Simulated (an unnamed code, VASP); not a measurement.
# One calculation of Cr, two programs

The input INCAR:

```
ALGO = Fast ; EDIFF = 1E-7
EDIFFG = -0.005 ; ENCUT = 600
IBRION = 2 ; ISIF = 3
ISMEAR = 0 ; LASPH = T
LCHARG = F ; LREAL = F
LWAVE = F ; NELM = 80
NSW = 100 ; PREC = Accurate
SIGMA = 0.1
```

File KPOINTS:

```
k-points
0
Gamma
  20 20 20
```

POSCAR

```
Cr
1.0
   -1.3950595363      1.3950595363      1.3950595363
    1.3950595363     -1.3950595363      1.3950595363
    1.3950595363      1.3950595363     -1.3950595363
Cr
1
Direct
    0.0000000000      0.0000000000      0.0000000000
```

Input for the unnamed code:

```yaml
crystal:
  lattice:
    - [-1.3950595339, 1.3950595339, 1.3950595339]
    - [1.3950595339, -1.3950595339, 1.3950595339]
    - [1.3950595339, 1.3950595339, -1.3950595339]
  atoms:
    - { symbol: Cr, position: [0.0, 0.0, 0.0] }
basis:
  ecutwfc: 420
kpoints:
  mp_grid: { grid: [20, 20, 20] }
hamiltonian:
  xc: lda
scf:
  occupations: { method: gaussian, width: 0.1 }
output:
  forces: true
  stress: true
  eigenvalues: true
relax:
  adjacent_minimum: "off"
  f_tol: 0.005
  max_steps: 80
  cell: { stress_tol: 0.05 }
```

Alike in both runs: task relaxation of cell and atoms; functional LDA; k mesh 20 × 20 × 20; occupations gaussian, width 0.1 eV; no spin polarisation.

|  | VASP | unnamed code |
| --- | --- | --- |
| version | VASP 6.6.1 | unnamed code |
| potentials or method | VASP PAW LDA potentials, release 64 (Cr_pv) | scalar-relativistic, plane waves, PAW |
| plane-wave cutoff (eV) | 600 | 420 |
| valence electrons in the cell | 12 | 14 |

```csv
,VASP,unnamed code,unnamed code less VASP
"gap on the k mesh at the Fermi level, each at its own relaxed structure (eV)",none,none,-
relaxed volume (Å³/atom),10.84,10.84,-0.001
relaxed cell length with the largest relative difference (Å),2.415,2.415,-0.0001
```

A gap of «none» marks a metal or a gap that the smearing closes. The two sets of potentials don't hold the same shells in valence.

Caveats: the run has no spin polarisation. Spin polarisation is off, so any magnetic state and its effect on volume and gap are missing.

How long it took:

- unnamed code: 1.5 s of wall time on 4 threads of an Intel Xeon 6975P-C (Granite Rapids), started by `dft run input.yaml --threads 4 --pin off --max-ram 8192MiB --backend cpu --events-out ev --progress --plain --runs-dir out`.

Each run was timed once on a shared host, so it is rough. The unnamed code's time covers its whole relaxation, of 4 steps. The unnamed code was a development build.
